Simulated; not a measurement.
Runs of the program on MnAs. Symmetry: P6_3/mmc, No. 194, hexagonal system. Conventional cell: a = 3.710 Å, b = 3.710 Å, c = 5.691 Å, α = 90.00°, β = 90.00°, γ = 120.00°. As (site symmetry -6m2) has 6 Mn at 2.57 Å as nearest neighbours. Mn (site symmetry -3m) is surrounded by 6 As at 2.57 Å and 2 Mn at 2.85 Å.

```tsv
task	level	cell	k mesh	atoms under strain	gap on the mesh (eV)	pressure (GPa)	moment (μB)	relaxed volume (Å³/atom)
elastic constants	LDA	as given	6 × 6 × 4	relaxed	none	-13.4	6.04	-
relaxation of cell and atoms	RPBE+D4	relaxed	8 × 8 × 5	-	-	0.0	(b)	15.00
relaxation of cell and atoms	revPBE+D3(BJ)	relaxed	8 × 8 × 5	-	-	0.0	(a)	14.90
phonons	LDA	as given	6 × 6 × 4	-	none	-	6.04	-
relaxation of cell and atoms	RPBE+D3(BJ)	relaxed	8 × 8 × 5	-	-	0.0	2.93	11.95
```

Alike in all rows: potentials or basis built-in PAW; spin collinear, ferromagnetic start; cutoff (eV) 420; smearing fermi-dirac 0.05 eV.

Fill in the values left out.

(a) 5.20; (b) 5.28.

Caveats: only a ferromagnetic start was run, and an antiferromagnetic order may lie lower in energy; the PAW data sets come from PBE, with cores solved anew for the run's functional, which leaves a small shift of forces and pressure; the plane-wave basis is chosen anew once the cell has moved, so the energies of steps on either side of that aren't comparable (some runs); the volume moved by -12 % from the deposited cell, more than functionals usually miss (some runs); the cell is more than 3 GPa from zero pressure, which shifts response properties (some runs); elastic constants of metals need much finer meshes, so these are rough (some runs); the volume moved by over 15 % (some runs).

A k mesh can miss the band edges, and the runs leave out spin-orbit coupling on As.

A gap of «none» marks a metal or a gap under the smearing width.

Runs at the PBE level aren't shown here.

Wall time of the runs: revPBE+D3(BJ) cell relaxation (4 atoms), 20 s; RPBE+D4 cell relaxation (4 atoms), 21 s; RPBE+D3(BJ) cell relaxation (4 atoms), 42 s; LDA elastic-constant run (4 atoms), 47 s; LDA phonon run, 47 s. They ran on 2 threads of AMD EPYC 7R13 (Zen 3) or Intel Xeon 6975P-C (Granite Rapids). Launch command: `dft run input.yaml --threads 2 --pin off --max-ram 5632MiB --backend cpu --events-out ev --progress --plain --runs-dir out`. Each time covers all that its run computed. The hosts were shared, so the times are rough. The program was a development build.
